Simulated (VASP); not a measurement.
# SiC (Moissanite 3C) (F-43m) in VASP: further runs, part 2 of 3

VASP 6.6.1. Earlier steps stand in the parts before.

## (3) Band structure, revPBE

File POSCAR:

```
SiC
1.0
    0.0000000000      2.1790000000      2.1790000000
    2.1790000000      0.0000000000      2.1790000000
    2.1790000000      2.1790000000      0.0000000000
Si C
1 1
Direct
    0.0000000000      0.0000000000      0.0000000000
    0.7500000000      0.7500000000      0.7500000000
```

File INCAR.step1:

```
ALGO     = Fast           # electronic algorithm
EDIFF    = 1E-6           # SCF threshold, eV
ENCUT    = 520            # plane-wave cutoff, eV
GGA      = RE             # functional
ISIF     = 2              # what is computed and relaxed
ISMEAR   = -1             # smearing method
LASPH    = True           # aspherical terms in the spheres
LCHARG   = True           # write CHGCAR
LREAL    = False          # projectors in reciprocal space
LWAVE    = False          # write WAVECAR
NELM     = 100            # most SCF steps
PREC     = Accurate       # precision mode
SIGMA    = 0.05           # smearing width, eV
```

File KPOINTS.step1:

```
k-points
0
Gamma
  10 10 10
```

File INCAR.step2:

```
ALGO     = Fast           # electronic algorithm
EDIFF    = 1E-6           # SCF threshold, eV
ENCUT    = 520            # plane-wave cutoff, eV
GGA      = RE             # functional
ICHARG   = 11             # starting density
ISIF     = 2              # what is computed and relaxed
ISMEAR   = 0              # smearing method
LASPH    = True           # aspherical terms in the spheres
LCHARG   = False          # write CHGCAR
LREAL    = False          # projectors in reciprocal space
LWAVE    = False          # write WAVECAR
NELM     = 100            # most SCF steps
PREC     = Accurate       # precision mode
SIGMA    = 0.05           # smearing width, eV
```

File KPOINTS.step2:

```
path GXWKGLUWLK,UX
20
line-mode
reciprocal
 0.0000000000  0.0000000000  0.0000000000  G
 0.5000000000  0.0000000000  0.5000000000  X

 0.5000000000  0.0000000000  0.5000000000  X
 0.5000000000  0.2500000000  0.7500000000  W

 0.5000000000  0.2500000000  0.7500000000  W
 0.3750000000  0.3750000000  0.7500000000  K

 0.3750000000  0.3750000000  0.7500000000  K
 0.0000000000  0.0000000000  0.0000000000  G

 0.0000000000  0.0000000000  0.0000000000  G
 0.5000000000  0.5000000000  0.5000000000  L

 0.5000000000  0.5000000000  0.5000000000  L
 0.6250000000  0.2500000000  0.6250000000  U

 0.6250000000  0.2500000000  0.6250000000  U
 0.5000000000  0.2500000000  0.7500000000  W

 0.5000000000  0.2500000000  0.7500000000  W
 0.5000000000  0.5000000000  0.5000000000  L

 0.5000000000  0.5000000000  0.5000000000  L
 0.3750000000  0.3750000000  0.7500000000  K

 0.6250000000  0.2500000000  0.6250000000  U
 0.5000000000  0.0000000000  0.5000000000  X
```

Potentials or basis: VASP PAW PBE potentials, release 64 (Si, C).

Launch:

```sh
> cat potpaw_PBE.64/Si/POTCAR potpaw_PBE.64/C/POTCAR > POTCAR
> cp INCAR.step1 INCAR
> cp KPOINTS.step1 KPOINTS
> mpirun -np 1 vasp_std > vasp.out
> cp INCAR.step2 INCAR
> cp KPOINTS.step2 KPOINTS
> mpirun -np 1 vasp_std > vasp.out
```

OUTCAR:

```text
EDIFF = 1E-6
   ENCUT = 520
   GGA = RE
   ICHARG = 11
   ISIF = 2
   ISMEAR = 0
   LASPH = True
   LREAL = False
   NELM = 100
   PREC = Accurate

 ion  position               nearest neighbor table
   1  0.000  0.000  0.000-   2 1.89   2 1.89   2 1.89   2 1.89
   2  0.750  0.750  0.750-   1 1.89   1 1.89   1 1.89   1 1.89

  LATTYP: Found a face centered cubic cell.
 ALAT       =     4.3580000000

  Lattice vectors:

 A1 = (   0.0000000000,   2.1790000000,   2.1790000000)
[... 446 lines left out ...]
------------------------ aborting loop because EDIFF is reached ----------------------------------------

  FORCE on cell =-STRESS in cart. coord.  units (eV):
  Direction    XX          YY          ZZ          XY          YZ          ZX
  --------------------------------------------------------------------------------------
  -------------------------------------------------------------------------------------
  Total        0.1524221      0.1524221      0.1524221      0.0000000      0.0000000      0.0000000
  in kB       11.8020327     11.8020327     11.8020327      0.0000000      0.0000000      0.0000000
  external PRESSURE =      11.8020327 kB  Pullay stress =       0.0000000 kB

 VOLUME and BASIS-vectors are now :
 -----------------------------------------------------------------------------
  energy-cutoff  :      520.00
  volume of cell :       20.69
      direct lattice vectors                 reciprocal lattice vectors
     0.000000000  2.179000000  2.179000000    -0.229463056  0.229463056  0.229463056
     2.179000000  0.000000000  2.179000000     0.229463056 -0.229463056  0.229463056
     2.179000000  2.179000000  0.000000000     0.229463056  0.229463056 -0.229463056

 POSITION                                       TOTAL-FORCE (eV/Angst)
 -----------------------------------------------------------------------------------
      0.00000      0.00000      0.00000         0.000000      0.000000      0.000000
      3.26850      3.26850      3.26850        -0.000000     -0.000000     -0.000000
 -----------------------------------------------------------------------------------
    total drift:                               -0.000000     -0.000000     -0.000000

  FREE ENERGIE OF THE ION-ELECTRON SYSTEM (eV)
  ---------------------------------------------------
  free  energy   TOTEN  =       -14.9051983003 eV

  energy  without entropy=      -14.9051983003  energy(sigma->0) =      -14.90519830
```

OUTCAR.step1:

```text
EDIFF = 1E-6
   ENCUT = 520
   GGA = RE
   ISIF = 2
   ISMEAR = -1
[... 486 lines left out ...]
 -----------------------------------------------------------------------------------
      0.00000      0.00000      0.00000        -0.000000      0.000000      0.000000
      3.26850      3.26850      3.26850         0.000000     -0.000000     -0.000000
 -----------------------------------------------------------------------------------
    total drift:                               -0.000000     -0.000000     -0.000000

  FREE ENERGIE OF THE ION-ELECTRON SYSTEM (eV)
  ---------------------------------------------------
  free  energy   TOTEN  =       -14.4427957982 eV

  energy  without entropy=      -14.4427957814  energy(sigma->0) =      -14.44279579
```

OSZICAR.step1:

```text
N       E                     dE             d eps       ncg     rms          rms(c)
DAV:   1     0.556447789321E+01    0.55645E+01   -0.39746E+03   776   0.823E+02
DAV:   2    -0.158422413663E+02   -0.21407E+02   -0.20136E+02  1072   0.108E+02
DAV:   3    -0.162355254115E+02   -0.39328E+00   -0.39328E+00   856   0.182E+01
DAV:   4    -0.162367888031E+02   -0.12634E-02   -0.12634E-02  1168   0.112E+00
DAV:   5    -0.162367892061E+02   -0.40299E-06   -0.40299E-06   904   0.173E-02    0.920E+00
RMM:   6    -0.144770103560E+02    0.17598E+01   -0.27003E+00   771   0.112E+01    0.407E+00
RMM:   7    -0.144517872128E+02    0.25223E-01   -0.68799E-01   809   0.640E+00    0.197E+00
RMM:   8    -0.144537846912E+02   -0.19975E-02   -0.91471E-02   779   0.264E+00    0.568E-01
RMM:   9    -0.144425858022E+02    0.11199E-01   -0.13844E-02   887   0.920E-01    0.137E-01
RMM:  10    -0.144430183074E+02   -0.43251E-03   -0.56424E-03   900   0.579E-01    0.114E-01
RMM:  11    -0.144428288236E+02    0.18948E-03   -0.11282E-03   807   0.272E-01    0.275E-02
RMM:  12    -0.144427945217E+02    0.34302E-04   -0.58095E-05   870   0.772E-02    0.866E-03
RMM:  13    -0.144427954988E+02   -0.97712E-06   -0.14629E-05   890   0.328E-02    0.631E-03
RMM:  14    -0.144427957982E+02   -0.29933E-06   -0.44184E-06   833   0.162E-02
   1 F= -.14442796E+02 E0= -.14442796E+02  d E =-.167279E-07
```

What came out:

| Property | Result |
| --- | --- |
| Band gap on the k mesh | 1.36 eV, indirect (least direct gap 4.54 eV) |
| Band gap along the path | 1.36 eV, indirect (least direct gap 4.54 eV) |

Levels at the corners of the path, in eV from the valence-band top:
| point | band 2 | band 3 | band 4 | band 5 | band 6 | band 7 |
| --- | --- | --- | --- | --- | --- | --- |
| Γ | 0.00 | 0.00 | 0.00 | 6.24 | 7.34 | 7.34 |
| X | -7.77 | -3.18 | -3.18 | 1.36 | 4.37 | 14.09 |
| X | -7.77 | -3.18 | -3.18 | 1.36 | 4.37 | 14.09 |
| W | -7.00 | -4.98 | -4.68 | 5.22 | 9.46 | 9.52 |
| W | -7.00 | -4.98 | -4.68 | 5.22 | 9.46 | 9.52 |
| K | -7.25 | -5.53 | -2.59 | 3.12 | 7.81 | 11.88 |
| K | -7.25 | -5.53 | -2.59 | 3.12 | 7.81 | 11.88 |
| Γ | 0.00 | 0.00 | 0.00 | 6.24 | 7.34 | 7.34 |
| Γ | 0.00 | 0.00 | 0.00 | 6.24 | 7.34 | 7.34 |
| L | -8.52 | -1.05 | -1.05 | 5.46 | 7.24 | 7.24 |
| L | -8.52 | -1.05 | -1.05 | 5.46 | 7.24 | 7.24 |
| U | -7.25 | -5.53 | -2.59 | 3.12 | 7.81 | 11.88 |
| U | -7.25 | -5.53 | -2.59 | 3.12 | 7.81 | 11.88 |
| W | -7.00 | -4.98 | -4.68 | 5.22 | 9.46 | 9.52 |
| W | -7.00 | -4.98 | -4.68 | 5.22 | 9.46 | 9.52 |
| L | -8.52 | -1.05 | -1.05 | 5.46 | 7.24 | 7.24 |
| L | -8.52 | -1.05 | -1.05 | 5.46 | 7.24 | 7.24 |
| K | -7.25 | -5.53 | -2.59 | 3.12 | 7.81 | 11.88 |
| U | -7.25 | -5.53 | -2.59 | 3.12 | 7.81 | 11.88 |
| X | -7.77 | -3.18 | -3.18 | 1.36 | 4.37 | 14.09 |

Caveat: the log is that of the step along the path at fixed density, whose energy, stress, charges and moments have no meaning; the PAW data sets were made with another functional, which shifts forces and pressure a little.

## (4) Band structure, BLYP

POSCAR is that of step 3.

File INCAR.step1:

```
SYSTEM = SiC
  PREC = Accurate
  ENCUT = 520
  EDIFF = 1E-6
  ISMEAR = -1
  SIGMA = 0.05
  LREAL = .False.
  LASPH = .True.
  NELM = 100
  ALGO = Normal
  ISIF = 2
  LWAVE = .False.
  LCHARG = .True.
  GGA = B5
  ALDAX = 1.0
  AGGAX = 1.0
  AGGAC = 1.0
  ALDAC = 0.0
```

File KPOINTS.step1:

```
regular mesh
0
Gamma
  10 10 10
  0 0 0
```

File INCAR.step2:

```
SYSTEM = SiC
  PREC = Accurate
  ENCUT = 520
  EDIFF = 1E-6
  ISMEAR = 0
  SIGMA = 0.05
  LREAL = .False.
  LASPH = .True.
  NELM = 100
  ALGO = Normal
  ISIF = 2
  LWAVE = .False.
  LCHARG = .False.
  GGA = B5
  ALDAX = 1.0
  AGGAX = 1.0
  AGGAC = 1.0
  ALDAC = 0.0
  ICHARG = 11
```

KPOINTS.step2 is that of step 3.

Potentials or basis: VASP PAW PBE potentials, release 64 (Si, C).

Launch:

```sh
> cat potpaw_PBE.64/Si/POTCAR potpaw_PBE.64/C/POTCAR > POTCAR
> cp INCAR.step1 INCAR
> cp KPOINTS.step1 KPOINTS
> mpirun -np 1 vasp_std > vasp.out
> cp INCAR.step2 INCAR
> cp KPOINTS.step2 KPOINTS
> mpirun -np 1 vasp_std > vasp.out
```

OUTCAR:

```text
SYSTEM = SiC
   PREC = Accurate
   ENCUT = 520
   EDIFF = 1E-6
   ISMEAR = 0
   LREAL = .False.
   LASPH = .True.
   NELM = 100
   ISIF = 2
   GGA = B5
   ICHARG = 11

 ion  position               nearest neighbor table
   1  0.000  0.000  0.000-   2 1.89   2 1.89   2 1.89   2 1.89
   2  0.750  0.750  0.750-   1 1.89   1 1.89   1 1.89   1 1.89

  LATTYP: Found a face centered cubic cell.
 ALAT       =     4.3580000000

  Lattice vectors:

 A1 = (   0.0000000000,   2.1790000000,   2.1790000000)
 A2 = (   2.1790000000,   0.0000000000,   2.1790000000)
 A3 = (   2.1790000000,   2.1790000000,   0.0000000000)

Analysis of symmetry for initial positions (statically):
=====================================================================
 Subroutine PRICEL returns:
 Original cell was already a primitive cell.

 Routine SETGRP: Setting up the symmetry group for a
 face centered cubic supercell.

 Subroutine GETGRP returns: Found 24 space group operations
 (whereof 24 operations were pure point group operations)
 out of a pool of 48 trial point group operations.

The static configuration has the point symmetry T_d .

Analysis of symmetry for dynamics (positions and initial velocities):
[... 162 lines left out ...]
  band No.  band energies     occupation
      1      -6.7498      2.00000
      2       8.5195      2.00000
      3       8.5195      2.00000
      4       8.5195      2.00000
      5      14.9409      0.00000
      6      15.9089      0.00000
      7      15.9089      0.00000
      8      15.9089      0.00000
[... 243 lines left out ...]
 k-point    24 :       0.5000    0.0395    0.5395
  band No.  band energies     occupation
      1      -1.7812      2.00000
      2       0.8356      2.00000
      3       5.2743      2.00000
      4       5.2816      2.00000
      5      10.4226      0.00000
      6      13.2444      0.00000
      7      22.3781      0.00000
      8      22.8269      0.00000

 [... further k-points ...]

------------------------ aborting loop because EDIFF is reached ----------------------------------------

  FORCE on cell =-STRESS in cart. coord.  units (eV):
  Direction    XX          YY          ZZ          XY          YZ          ZX
  --------------------------------------------------------------------------------------
  -------------------------------------------------------------------------------------
  Total        0.5575427      0.5575427      0.5575427      0.0000000      0.0000000     -0.0000000
  in kB       43.1704952     43.1704952     43.1704952      0.0000000      0.0000000     -0.0000000
  external PRESSURE =      43.1704952 kB  Pullay stress =       0.0000000 kB

 VOLUME and BASIS-vectors are now :
 -----------------------------------------------------------------------------
  energy-cutoff  :      520.00
  volume of cell :       20.69
      direct lattice vectors                 reciprocal lattice vectors
     0.000000000  2.179000000  2.179000000    -0.229463056  0.229463056  0.229463056
     2.179000000  0.000000000  2.179000000     0.229463056 -0.229463056  0.229463056
     2.179000000  2.179000000  0.000000000     0.229463056  0.229463056 -0.229463056

 POSITION                                       TOTAL-FORCE (eV/Angst)
 -----------------------------------------------------------------------------------
      0.00000      0.00000      0.00000         0.000000     -0.000000     -0.000000
      3.26850      3.26850      3.26850        -0.000000      0.000000      0.000000
 -----------------------------------------------------------------------------------
    total drift:                               -0.000000     -0.000000     -0.000000

  FREE ENERGIE OF THE ION-ELECTRON SYSTEM (eV)
  ---------------------------------------------------
  free  energy   TOTEN  =       -14.1076753496 eV

  energy  without entropy=      -14.1076753496  energy(sigma->0) =      -14.10767535
```

Results:

```yaml
Band_gap_on_the_k_mesh: 1.70 eV, indirect (least direct gap 4.84 eV)
Band_gap_along_the_path: 1.70 eV, indirect (least direct gap 4.84 eV)
```

Levels at the corners of the path, in eV from the valence-band top:
```tsv
point	band 1	band 2	band 3	band 4	band 5	band 6	band 7	band 8
Γ	-15.27	0.00	0.00	0.00	6.42	7.39	7.39	7.39
X	-10.31	-7.72	-3.13	-3.13	1.70	4.54	14.09	14.09
X	-10.31	-7.72	-3.13	-3.13	1.70	4.54	14.09	14.09
W	-10.10	-6.98	-4.85	-4.53	5.45	9.47	9.60	10.02
W	-10.10	-6.98	-4.85	-4.53	5.45	9.47	9.60	10.02
K	-10.32	-7.21	-5.38	-2.55	3.40	7.92	11.95	12.55
K	-10.32	-7.21	-5.38	-2.55	3.40	7.92	11.95	12.55
Γ	-15.27	0.00	0.00	0.00	6.42	7.39	7.39	7.39
Γ	-15.27	0.00	0.00	0.00	6.42	7.39	7.39	7.39
L	-11.76	-8.38	-1.05	-1.05	5.56	7.41	7.41	10.35
L	-11.76	-8.38	-1.05	-1.05	5.56	7.41	7.41	10.35
U	-10.32	-7.21	-5.38	-2.55	3.40	7.92	11.95	12.55
U	-10.32	-7.21	-5.38	-2.55	3.40	7.92	11.95	12.54
W	-10.10	-6.98	-4.85	-4.53	5.45	9.47	9.60	10.02
W	-10.10	-6.98	-4.85	-4.53	5.45	9.47	9.60	10.02
L	-11.76	-8.38	-1.05	-1.05	5.56	7.41	7.41	10.35
L	-11.76	-8.38	-1.05	-1.05	5.56	7.41	7.41	10.35
K	-10.32	-7.21	-5.38	-2.55	3.40	7.92	11.95	12.54
U	-10.32	-7.21	-5.38	-2.55	3.40	7.92	11.95	12.55
X	-10.31	-7.72	-3.13	-3.13	1.70	4.54	14.09	14.10
```

Caveat: the log is that of the step along the path at fixed density, whose energy, stress, charges and moments have no meaning; the PAW data sets were made with another functional, which shifts forces and pressure a little.

[end of part 2 of 3]
